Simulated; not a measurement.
## BaGaSi: course of a relaxation

Computed with DFT PBE, scalar-relativistic, plane waves, PAW. Run with 420 eV cutoff, 12×12×8 k-mesh, Gaussian smearing of 0.10 eV, no spin polarisation.

What was changed: relaxed at 4 GPa.

Input:

```yaml
crystal:
  lattice:
    - [4.1687901515, 0.0, 0.0]
    - [-2.0843950758, 3.6102781743, 0.0]
    - [0.0, 0.0, 4.9926427039]
  atoms:
    - { symbol: Ba, position: [0.0, 0.0, 0.0] }
    - { symbol: Ga, position: [0.3333333333, 0.6666666667, 0.5] }
    - { symbol: Si, position: [0.6666666667, 0.3333333333, 0.5] }
basis:
  ecutwfc: 420
kpoints:
  mp_grid: { grid: [12, 12, 8] }
hamiltonian:
  xc: pbe
scf:
  occupations: { method: gaussian, width: 0.1 }
output:
  forces: true
  stress: true
  eigenvalues: true
relax:
  adjacent_minimum: "off"
  f_tol: 0.008
  max_steps: 50
  cell: { stress_tol: 0.08, p_target: 4.0 }
```

F is the free energy. Steps run on the plane waves of an earlier cell, but the last one, and at times one on the way, on a freshly chosen basis, so a repeated geometry can differ a little in energy. The relaxation lowers the enthalpy F + PV at the target pressure, so F itself can rise.

Steps:

```csv
step,F − F(1) (eV),largest force component (eV/Å),V (Å³/atom),P (GPa)
1,0.0000,0.000,25.047,4.37
2,-0.0076,0.000,25.137,4.08
3,-0.0091,0.000,25.155,4.01
4,-0.0091,0.000,25.155,4.01
```

Relaxed structure:

```cif
data_structure
_symmetry_space_group_name_H-M 'P 1'
_symmetry_Int_Tables_number 1
_cell_length_a 4.1844
_cell_length_b 4.1844
_cell_length_c 4.9768
_cell_angle_alpha 90.000
_cell_angle_beta 90.000
_cell_angle_gamma 120.000
_cell_volume 75.46
loop_
_atom_site_label
_atom_site_type_symbol
_atom_site_fract_x
_atom_site_fract_y
_atom_site_fract_z
_atom_site_occupancy
Ba1 Ba 0.00000 0.00000 0.00000 1
Ga1 Ga 0.33333 0.66667 0.50000 1
Si1 Si 0.66667 0.33333 0.50000 1
```

Symmetry: P-6m2, No. 187, hexagonal system. The conventional cell has a = 4.184 Å, b = 4.184 Å, c = 4.977 Å, α = 90.00°, β = 90.00°, γ = 120.00°. Ba (site symmetry -6m2) is surrounded by 6 Ga at 3.47 Å and 6 Si at 3.47 Å. Ga (site symmetry -6m2) is surrounded by 3 Si at 2.42 Å. Si (site symmetry -6m2) is surrounded by 3 Ga at 2.42 Å.

The run converged. The run took of the order of 60 core-seconds.